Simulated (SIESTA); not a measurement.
# TaRu under changes of volume

One of the cells (16.122 Å³/atom); the others are scaled copies at fixed shape and fractional positions:

```
Ta Ru
1.0
     1.65412   -2.34161    0.00000
     1.65412    2.34161    0.00000
     0.00000    0.00000    4.16242
Ta Ru
1 1
Direct
  0.50000 0.50000 0.50000
  0.00000 0.00000 0.00000
```

The cell comes from a database or a generator and needn't be the stable form of this composition.

| Quantity | Value |
| --- | --- |
| Program | SIESTA 5.4.2 |
| Functional | PBEsol |
| Potentials or basis | PseudoDojo 0.4 standard (PBEsol files) |
| Basis | DZP (energy shift 0.003 Ry; two zetas on semicore shells) |
| Grid cutoff | 800 Ry |
| Energy shift | 0.003 Ry |
| k mesh | 10 × 10 × 7 |
| Occupations | fermi-dirac, width 0.05 eV |
| Spin | no spin polarisation |

```tsv
volume (Å³/atom)	energy over the lowest point (meV/atom)	pressure (GPa)
15.155	14.81	9.9
15.477	1.47	3.6
15.800	0.00	-1.9
16.122	9.04	-6.8
16.445	27.55	-11.3
16.767	54.61	-15.3
17.090	?	?
```

**Question.** What does the run at 17.090 Å³/atom give?

**Answer.** Energy over the lowest point 89.19 meV/atom; pressure -18.8 GPa.

Worked out: A Birch-Murnaghan fit of order 3 (a polynomial in V^(-2/3)) to the other rows has its minimum at 15.68 Å³/atom with B0 = V·E''(V) = 266 GPa and B' = 4.3 at fixed shape and positions, which overstates the stiffness. It gives 89.34 meV/atom at 17.090 Å³/atom, against the run's 89.19, and -dE/dV = -19.0 GPa, against -18.8.

Energies are extrapolated to zero smearing.

Caveats: short orbitals over semicore shells can move pressures by several GPa; the basis of atomic orbitals isn't converged, which shifts pressures, moduli and gaps.

Run times: 7 timed runs behind this (PBEsol single point; inputs of 2 atoms) needed 2 to 2.3 min of wall time each (median 2.1 min), on one thread of Intel Xeon Platinum 8259CL (Skylake/Cascade Lake). Launch command of the longest: `siesta TaRu.fdf > TaRu.out 2>&1`. The hosts were shared, so the times are rough.
